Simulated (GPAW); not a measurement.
The system is Si2Mo.

```
Mo Si
1.0
    -1.60000    1.60000    3.93050
     1.60000   -1.60000    3.93050
     1.60000    1.60000   -3.93050
Mo Si
1 2
Direct
  0.00000 0.00000 0.00000
  0.66700 0.66700 0.00000
  0.33300 0.33300 0.00000
```

| Property | Result |
| --- | --- |
| Program | GPAW 26.7.0 |
| Task | relaxation of cell and atoms |
| Functional | PBE |
| Dispersion | D3 |
| Potentials or basis | GPAW PAW data sets (gpaw-data 1.2.1) |
| Cutoff | 600 eV |
| Basis | pw |
| k mesh | 7 × 7 × 7 |
| Occupations | fermi-dirac, width 0.05 eV |
| Spin | no spin polarisation |

At the start: pressure -2.4 GPa; volume 13.42 Å³/atom.

Problem. Where does the relaxation end?

Solution. Over 5 steps the energy falls by 2.2 meV/atom and the volume is 13.29 Å³/atom (-1.0 %); space group I4/mmm (No. 139, to 0.05 Å).

Step by step:
```csv
step,energy change (eV),largest force (eV/Å),pressure (GPa),volume (Å³)
1,0.0000,0.2740,-2.37,40.25
2,-0.0034,0.1930,-1.70,40.13
3,-0.0067,0.0130,0.02,39.85
4,-0.0067,0.0044,-0.03,39.86
5,-0.0067,0.0011,-0.03,39.86
```

Final structure:
```
Mo Si
1.0
    -1.59598    1.59598    3.91229
     1.59598   -1.59598    3.91229
     1.59598    1.59598   -3.91229
Mo Si
1 2
Cartesian
  0.0000 0.0000 0.0000
  0.0000 0.0000 5.2062
  0.0000 0.0000 2.6184
```

Caveat: the k mesh is coarse (spacing up to 0.40 Å⁻¹), so the values aren't converged; the real-space grid changes only in steps as the cell moves; pairwise dispersion overbinds metals, which lowers pressure and volume.

The PBE+D3 cell relaxation behind this (3 atoms in its input) took 2.6 min on one thread of Arm Neoverse V1. The host was shared, so the time is rough.
